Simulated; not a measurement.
The system is YC2.

```xyz
3
Lattice="-1.8385 1.8385 3.0941 1.8385 -1.8385 3.0941 1.8385 1.8385 -3.0941" Properties=species:S:1:pos:R:3 pbc="T T T"
Y     0.0000    0.0000    0.0000
C     0.0000    0.0000    3.7432
C     0.0000    0.0000    2.4450
```

* Program: an electronic-structure code
* Task: single point
* Functional: PBE
* Potentials or basis: built-in PAW
* Cutoff: 420 eV (not typed: the program's choice for these potentials)
* k mesh: 10 × 10 × 10
* Occupations: fermi-dirac, width 0.05 eV
* Spin: no spin polarisation

On this cell: pressure 0.3 GPa; largest force 0.094 eV/Å; band gap on the k mesh none (metal or under the smearing width).

The same run follows on a disturbed copy (atoms moved at random, drawn with an rms of 0.05 Å):

```
Y C
1.0
    -1.83855    1.83855    3.09410
     1.83855   -1.83855    3.09410
     1.83855    1.83855   -3.09410
Y C
1 2
Direct
  0.00290 0.98726 0.99608
  0.61059 0.60825 0.99871
  0.38413 0.38665 0.99504
```

Task: What changes?

Result: The energy (extrapolated to zero smearing) moves by +50.7 meV/atom; pressure -4.5 GPa; largest force 3.643 eV/Å; band gap on the k mesh none (metal or under the smearing width).

Forces on the atoms (eV/Å):
```
Y    0.198 -0.179  0.141
C   -0.083 -0.016 -3.642
C   -0.114  0.195  3.501
```

Stress tensor (GPa, compression positive):
```
  0.02  -0.11   0.00
 -0.11   0.02  -0.11
  0.00  -0.11 -13.66
```

Of two timed runs behind this (PBE single point; inputs of 3 atoms), the shorter took 1.3 s of wall time and the longer 9.1 s, on 2 threads of Arm Neoverse V2. Launch command: `dft run input.yaml --threads 2 --pin off --max-ram 5120MiB --backend cpu --events-out ev --progress --plain --runs-dir out`. The hosts were shared, and the program was a development build.
